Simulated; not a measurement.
ZnCdO2:

```xyz
4
Lattice="3.4464 0.0000 0.0000 -1.7232 2.9847 0.0000 0.0000 0.0000 5.7053" Properties=species:S:1:pos:R:3 pbc="T T T"
Cd    1.7232    0.9949    2.7981
Zn    0.0000    0.0000    5.6878
O     0.0000    0.0000    3.7120
O     1.7232    0.9949    0.5591
```

The cell comes from a database or a generator and needn't be the stable form of this composition.

| Quantity | Value |
| --- | --- |
| Program | unnamed code |
| Task | single point |
| Functional | PBEsol |
| Potentials or basis | all-electron LAPW, scalar-relativistic |
| Cutoff | 428 eV (chosen from the basis error) |
| Basis error allowed | 0.001 eV/atom |
| k mesh | 9 × 9 × 5 |
| Occupations | fermi-dirac, width 0.05 eV |
| Spin | no spin polarisation |

On this cell: pressure -6.4 GPa; largest force 0.120 eV/Å; band gap on the k mesh none (metal or under the smearing width).

The same run follows on a disturbed copy (atoms moved at random, drawn with an rms of 0.05 Å):

```
Cd Zn O
1.0
     3.44643    0.00000    0.00000
    -1.72322    2.98470    0.00000
     0.00000    0.00000    5.70527
Cd Zn O
1 1 2
Cartesian
  1.6993 1.0142 2.7793
  -0.0202 -0.0259 5.7118
  0.0147 -0.0344 3.6805
  1.6807 0.9967 0.5920
```

Task: What changes?

Result: The energy (extrapolated to zero smearing) moves by +10.1 meV/atom; pressure -6.1 GPa; largest force 0.646 eV/Å; band gap on the k mesh none (metal or under the smearing width).

Forces on the atoms (eV/Å):
```
Cd   0.180 -0.332  0.377
Zn  -0.042  0.092 -0.494
O   -0.228  0.356  0.489
O    0.090 -0.115 -0.372
```

Stress tensor (GPa, compression positive):
```
-7.11  0.84 -0.22
 0.84 -4.72  0.65
-0.22  0.65 -6.56
```

Cost: of two timed runs behind this (PBEsol single point; inputs of 4 atoms), the shorter took 64 s of wall time and the longer 3.9 min, on 2 threads of Arm Neoverse V2. Launch command: `dft run input.yaml --threads 2 --pin off --max-ram 8192MiB --backend cpu --events-out ev --progress --plain --runs-dir out`. The hosts were shared, so the times are rough. The program was a development build.
